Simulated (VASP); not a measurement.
Crystal: ZrGeTe.

```
Zr Ge Te
1.0
     3.84151    0.00000    0.00000
     0.00000    3.84151    0.00000
     0.00000    0.00000    8.57715
Zr Ge Te
2 2 2
Direct
  0.00000 0.50000 0.24796
  0.50000 0.00000 0.75204
  0.00000 0.00000 0.00000
  0.50000 0.50000 0.00000
  0.00000 0.50000 0.62033
  0.50000 0.00000 0.37967
```

Base run:

* Program: VASP 6.6.1
* Functional: LDA
* Potentials or basis: VASP PAW LDA potentials, release 64 (Zr_sv, Ge_d, Te)
* Cutoff: 520 eV
* k mesh: 10 × 10 × 6
* Occupations: methfessel-paxton, width 0.1 eV
* Spin: no spin polarisation

Its results: pressure -2.2 GPa; largest force 0.066 eV/Å.

The run is repeated on the same cell with these changes: functional from LDA to PBE; potentials or basis from VASP PAW LDA potentials, release 64 (Zr_sv, Ge_d, Te) to VASP PAW PBE potentials, release 64 (Zr_sv, Ge_d, Te). What comes out?

Pressure 4.2 GPa; largest force 0.020 eV/Å.

Wall time of the runs with 6 atoms in the input: LDA band structure, 5.2 min; PBE band structure, 5.3 min. They ran on 2 MPI ranks of AMD EPYC 9R45 (Zen 5). The times give a sense of scale, and aren't a controlled comparison. The hosts were shared with other jobs.
